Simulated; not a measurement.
**PdTe (TePd-type): zero-pressure volume and bulk modulus with PBE + D3(BJ)-ATM**

One table from this session's results is given with a row withheld; the runs are named, their logs left out.

Method: DFT PBE + D3(BJ)-ATM, scalar-relativistic, plane waves, PAW.

### The structure to begin with

Symmetry: P6_3/mmc, No. 194, hexagonal system. Conventional cell: a = 4.163 Å, b = 4.163 Å, c = 5.643 Å, α = 90.00°, β = 90.00°, γ = 120.00°. Te (site symmetry -6m2) has 6 Pd at 2.79 Å in its first shell of neighbours. Around Pd (site symmetry -3m) lie 6 Te at 2.79 Å and 2 Pd at 2.82 Å.

Structure file:

```xyz
4
Lattice="4.1628 0.0000 0.0000 -2.0814 3.6051 0.0000 0.0000 0.0000 5.6428" Properties=species:S:1:pos:R:3 pbc="T T T"
Te    0.0000    2.4034    1.4107
Te    2.0814    1.2017    4.2321
Pd    0.0000    0.0000    0.0000
Pd    0.0000    0.0000    2.8214
```

An earlier run on this cell at PBE gave 4.38 GPa at 21.171 Å³/atom (6×6×4 mesh), no gap, no moment left. The cell is compressed at this level.

The first run:

input.yaml

```yaml
crystal:
  lattice:
    - [4.1627984364, 1.0e-10, 0.0]
    - [-2.0813992183, 3.6050891967, 0.0]
    - [0.0, 0.0, 5.6427756867]
  atoms:
    - { symbol: Te, position: [0.3333333333, 0.6666666667, 0.25] }
    - { symbol: Te, position: [0.6666666667, 0.3333333333, 0.75] }
    - { symbol: Pd, position: [0.0, 0.0, 0.0], spin: 0.05 }
    - { symbol: Pd, position: [0.0, 0.0, 0.5], spin: 0.05 }
basis:
  ecutwfc: 420
  ecutrho_ratio: 4
kpoints:
  mp_grid: { grid: [6, 6, 4] }
hamiltonian:
  xc: pbe
  dispersion: d3bjatm
scf:
  occupations: { method: gaussian, width: 0.05 }
output:
  forces: true
  stress: true
  eigenvalues: true
  populations: true
magnetization:
  spin_polarized: true
relax:
  f_tol: 0.02
  max_steps: 40
  cell: { stress_tol: 0.2, fix: [volume] }
checkpoint:
  read: start.run
  write: ck
  compress: false
  write_wavefunctions: false
  write_every: 100000
```

start.run holds the state of a PBE run on this cell.

Started as:

```sh
$ dft run input.yaml --threads 4 --pin off --max-ram 8192MiB --backend cpu --events-out ev --progress --plain --runs-dir out
```

Steps of the session up to this table: At the given cell; Stepping to 21.255 Å³/atom; Volume × 0.98 of the new zero; Volume × 1.02 of the new zero; Volume × 0.96 of the new zero; Volume × 1.04 of the new zero.

One of the session's tables, all rows but one given; the rest of the session is left out.

It belongs to the step «Energy and pressure against volume». 

| volume (Å³/atom) | energy (meV/atom) | pressure (GPa) |
| --- | --- | --- |
| 20.405 | 13.26 | 5.13 |
| 20.830 | 3.31 | 2.47 |
| 21.255 | 0.00 | 0.12 |
| 21.680 | ? | ? |
| 22.106 | 10.32 | -3.74 |

**Question.** Estimate the row for volume (Å³/atom) = 21.680.

Worked estimate for «energy (meV/atom)». A straight line through the neighbours (21.255, 0.00) and (22.106, 10.32) gives 0.00 + (10.32 − 0.00) × (21.680 − 21.255) / (22.106 − 21.255) = 5.15; a parabola fitted to 3 rows on both sides gives 2.33.

The run gave: energy (meV/atom): 2.60; pressure (GPa): -1.94. In «energy (meV/atom)» the line misses by +2.55 and the parabola by -0.27.

Caveats from the session: Warnings in the runs' records: seeded moment not kept.

Time and hardware: 7 of the runs behind this (inputs of 4 atoms) needed 4.7 to 9.4 s of wall time each (median 6.9 s), on 4 threads of Arm Neoverse V1. Among them: PBE fixed-volume relaxation, 6.5 s. The hosts were shared, so the times are rough. The program was a development build.
